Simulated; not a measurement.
Gradients around a point defect in AlN with Si replacing Al

Defect: Si replacing Al, cell charge +1, 48 atoms; a supercell of AlN (wurtzite type, P6_3mc) built from a structure deposited in the COD, with the ions relaxed around the defect (PBE).

```
Si Al N
1.0
     9.33900    0.00000    0.00000
    -3.11300    5.39187    0.00000
     0.00000    0.00000    9.96200
Si Al N
1 23 24
Direct
  0.11097 0.33339 0.00077
  0.11103 0.33329 0.49906
  0.10717 0.83020 0.00077
  0.11126 0.83345 0.49954
  0.44655 0.33766 0.00043
  0.44441 0.33365 0.49965
  0.44546 0.83158 0.00100
  0.44415 0.83280 0.49946
  0.77705 0.33447 0.00012
  0.77775 0.33284 0.49972
  0.77919 0.83249 0.00055
  0.77822 0.83408 0.49953
  0.22344 0.16569 0.24895
  0.22175 0.16853 0.74757
  0.22328 0.66940 0.24914
  0.22164 0.66406 0.74754
  0.55548 0.16666 0.25037
  0.55482 0.16569 0.74864
  0.55590 0.66690 0.25070
  0.55605 0.66753 0.74871
  0.88681 0.16525 0.24897
  0.89059 0.16791 0.74776
  0.88847 0.66614 0.25095
  0.88854 0.66632 0.74864
  0.11117 0.33344 0.17983
  0.11110 0.33333 0.68930
  0.11087 0.83316 0.18976
  0.11234 0.83429 0.69261
  0.44456 0.33382 0.19013
  0.44371 0.33313 0.69175
  0.44433 0.83289 0.19058
  0.44319 0.83209 0.69134
  0.77766 0.33335 0.18996
  0.77788 0.33209 0.69185
  0.77822 0.83345 0.19035
  0.77862 0.83516 0.69137
  0.22166 0.16714 0.43907
  0.21597 0.17551 0.94368
  0.22146 0.66522 0.43909
  0.21567 0.64834 0.94364
  0.55533 0.16645 0.44119
  0.55288 0.16342 0.94046
  0.55588 0.66699 0.44128
  0.55788 0.66997 0.94022
  0.89004 0.16771 0.43890
  0.90214 0.17681 0.94365
  0.88909 0.66658 0.44160
  0.88837 0.66570 0.93984
```

Sites (sets of like atoms) are named by element and the number of their first atom in this list.

The defect sits at fractional position (0.1110, 0.3334, 0.0008).

The numbers come from a DFT calculation (PBE, plane waves and PAW, scalar-relativistic, 420 eV cutoff, Γ-centred 3×4×2 k-points, Fermi–Dirac smearing 0.01 eV, cell charge +1).

C_Q = eQV_zz/h, which is 24.18 MHz for Q = 1 b and V_zz = 10²¹ V/m²; η = (V_xx − V_yy)/V_zz.

Moments used: Q(14N) = 20.44 mb; Q(27Al) = 146.6 mb. A dash for C_Q marks nuclei without such a moment.

The last gradient column comes from a run on the pure host: its own cell of 4 atoms at the same lattice, PBE, 12×12×7 k-points, ions relaxed with PBE. Small differences can come from the two k-meshes. Its pressure is 4 GPa.

Question: List the sites by distance from the defect with their parameters.

Answer: The run is not spin-polarised.

| site | atoms alike | distance (Å) | V_zz (10²¹ V/m²) | η | C_Q (MHz) | V_zz (η) in the pure host |
| --- | --- | --- | --- | --- | --- | --- |
| Si | 1 | 0.00 | -0.25 | 0.44 | – | Al 0.48 (0.00) |
| N46 | 1 | 1.78 | 2.08 | 0.12 | 1.03 | -0.017 (0.00) |
| N25 | 1 | 1.78 | 1.95 | 0.02 | 0.966 | -0.017 (0.00) |
| N40 | 1 | 1.79 | 2.20 | 0.18 | 1.09 | -0.017 (0.00) |
| N38 | 1 | 1.79 | 2.20 | 0.24 | 1.09 | -0.017 (0.00) |
| Al21 | 1 | 3.07 | 1.09 | 0.64 | 3.85 | 0.48 (0.00) |
| Al13 | 1 | 3.07 | 1.00 | 0.66 | 3.54 | 0.48 (0.00) |
| Al15 | 1 | 3.07 | 1.01 | 0.63 | 3.60 | 0.48 (0.00) |
| Al22 | 1 | 3.09 | 1.80 | 0.04 | 6.38 | 0.48 (0.00) |
| Al6 | 1 | 5.86 | 0.65 | 0.42 | 2.32 | 0.48 (0.00) |
| N41 | 1 | 6.47 | -0.073 | 0.78 | -0.036 | -0.017 (0.00) |

The nearest sites are listed, then the nearest (where missing) and the farthest of each element: 11 of 48 sites, with |V_zz| up to 1.86 on the others.

Against the pure host, among the host's own atoms, the gradient tensor moves most on N40 at 1.79 Å, by 2.20 along its most changed direction (V_zz from -0.017 to 2.20); on N41, the farthest listed (6.47 Å), it moves by 0.08. On Al21, Al13 and Al15 the largest value lies along another axis than in the host, so the two V_zz can't be compared directly.

The impurity has 4 N at 1.78–1.79 Å.

The defect repeats with the cell of 48 atoms, so it feels its images. Al6 and N41 lie about as near to a second image as to the first, so V_zz and η there (zeros too) aren't those beside a lone defect. The shape of the repeated cell lowers the symmetry of the defect's site from 3m to 1, so η and the spread among like neighbours partly reflect the cell. A uniform background compensates the cell's charge.

The relaxation (6 steps) took 10 min of wall time (10 min of CPU time) and 1.4 GiB at its peak, on 1 thread of Arm Neoverse V1 (aarch64; 8 cores open to the job, memory cap 3.0 GiB, no GPU), a shared host with a load of 0.6 a core.
